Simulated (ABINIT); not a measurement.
The system is GaAs.

```xyz
4
Lattice="3.9936 0.0000 0.0000 -1.9968 3.4586 0.0000 0.0000 0.0000 6.5861" Properties=species:S:1:pos:R:3 pbc="T T T"
As    1.9968    1.1529    5.7564
As    0.0000    2.3057    2.4633
Ga    1.9968    1.1529    3.2929
Ga    0.0000    2.3057    6.5860
```

Measurements of this composition are mostly on another form, of space group No. 216.

Base run:

- Program: ABINIT 10.8.3 (patched build)
- Functional: PBE
- Potentials or basis: PseudoDojo NC FR PBE v0.4 standard
- Cutoff: 1034 eV
- k mesh: 6 × 6 × 3
- Occupations: fermi-dirac, width 0.05 eV
- Spin: spin-orbit coupling, no magnetisation

Its results: band gap on the k mesh 0.36 eV, direct; pressure 1.9 GPa; largest force 0.019 eV/Å.

The run is repeated on the same cell with these changes: potentials or basis from PseudoDojo NC FR PBE v0.4 standard to PseudoDojo NC SR PBE v0.5 standard; spin from spin-orbit coupling, no magnetisation to no spin polarisation. What comes out?

Band gap on the k mesh 0.47 eV, direct; pressure 1.9 GPa; largest force 0.018 eV/Å.

Spin-orbit coupling splits the band edges, which narrows the gap.

Wall-clock times with 4 atoms in the input: PBE single point, 54 s; PBE single point with spin-orbit coupling, 5.9 min. They ran on 4 MPI ranks of Arm Neoverse V1. Launch command: `mpirun --bind-to none -np 4 abinit run.abi > log 2>&1`. Each time covers all that its run computed. The hosts were shared with other jobs, which can slow a run.
